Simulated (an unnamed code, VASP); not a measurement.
Two plane-wave programs on BaO2

```xyz
3
Lattice="-1.9381 1.9381 3.4558 1.9381 -1.9381 3.4558 1.9381 1.9381 -3.4558" Properties=species:S:1:pos:R:3 pbc="T T T"
Ba    0.0000    0.0000    0.0000
O     0.0000    0.0000    4.2112
O     0.0000    0.0000    2.7003
```

Change from the starting cell: volume scaled by 1.06.

Alike in both runs: task single point; functional PBE; k mesh 10 × 10 × 10; occupations fermi-dirac, width 0.05 eV; no spin polarisation.

|  | VASP | unnamed code |
| --- | --- | --- |
| version | VASP 6.6.1 | unnamed code |
| potentials or method | VASP PAW PBE potentials, release 64 (Ba_sv, O) | unnamed-code PAW |
| plane-wave cutoff (eV) | 520 | 420 |
| valence electrons in the cell | 22 | 22 |

The unnamed code gave:

```
gap on the k mesh at the Fermi level (eV)       : 2.35
least direct gap on the mesh (eV)               : 2.35
pressure (GPa)                                  : -1.8
largest component of the traceless stress (GPa) : 0.28
rms of the force components (eV/Å)              : 0.190
```

Q: Estimate VASP's values.

A: gap on the k mesh at the Fermi level (eV): 2.25; least direct gap on the mesh (eV): 2.25; pressure (GPa): -0.1; largest component of the traceless stress (GPa): 0.20; rms of the force components (eV/Å): 0.106.

Atom by atom the forces differ by 0.084 eV/Å (rms over components). The functional is the same, so the differences come from potentials, cutoffs and numerics.

Caveats: spin-orbit coupling is left out, which moves the levels of the heavy elements; the pressure holds a Pulay correction of +0.5 GPa for the finite cutoff (unnamed code). A k mesh can miss the band edges.

Cost of the runs:

|  | VASP | unnamed code |
| --- | --- | --- |
| wall time | not given | 2.7 s |
| run on | 1 core | 2 threads |
| processor | Intel Xeon Platinum 8488C (Sapphire Rapids) | Arm Neoverse V1 |
| launch command | `mpirun -np 1 vasp_std > vasp.out` | `dft run input.yaml --threads 2 --pin off --max-ram 5120MiB --backend cpu --events-out ev --progress --plain --runs-dir out` |

Each run was timed once on a shared host, so it is rough. A time includes anything else that the run computed. The unnamed code was a development build. These times show the scale of the cost.
